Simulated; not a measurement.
# InSb: what symmetry allows forces and stress to be

```
In Sb
1.0
     0.00000    3.20051    3.20051
     3.15441    0.00000    3.20051
     3.15441    3.20051    0.00000
In Sb
1 1
Direct
  0.97560 0.02440 0.02440
  0.52440 0.47560 0.47560
```

All numbers below come from an electronic-structure code, DFT PBEsol, scalar-relativistic, plane waves, PAW.

Settings: cutoff 420 eV, Γ-centred mesh 10×10×10 on the computed 2-atom cell, Gaussian smearing of 0.10 eV; no spin polarisation.

This distorted cell has space group I4mm, with 8 operations.

Task: Without a calculation: in which directions can each atom feel a force?

Result: A force must be left unchanged by every operation that keeps its atom in place, so it lies in the space that those operations leave fixed. Atoms that the group maps onto each other feel forces of one size.
```
atom site symmetry operations at the site equivalent to atom allowed force (Cartesian)
 In1            4mm                       8                   1   along (1.00, 0.00, 0.00)
 Sb2            4mm                       8                   2   along (1.00, 0.00, 0.00)
```

That leaves 2 independent force components of 6, tied by 1 condition that the forces sum to zero, so 1 remains. A relaxation in this cell that keeps the symmetry moves the atoms in these directions alone.

Task: And the stress tensor?

Result: It must be invariant under the point group, which leaves 2 independent components: yz, xz, xy vanish; yy = zz.

Task: Do the computed values obey this?

Result: Yes. Forces (eV/Å):
```
In1 -0.528  0.000  0.000
Sb2  0.528  0.000  0.000
```

Stress (GPa, compression positive, xx yy zz yz xz xy): -1.62 -6.64 -6.64 0.00 0.00 0.00. The program imposes the same operations on density, forces and stress, so this confirms the analysis and is no independent test of the calculation.

This rock-salt form isn't the usual stable structure of the compound.

Time and hardware: the PBEsol single point behind this (2 atoms in its input) took 22 s of wall time on one thread (processor not recorded). The command was `dft run input.yaml --threads 1 --pin off --max-ram 1331MiB --backend cpu --events-out ev --progress --plain --runs-dir out`. The program was a development build.
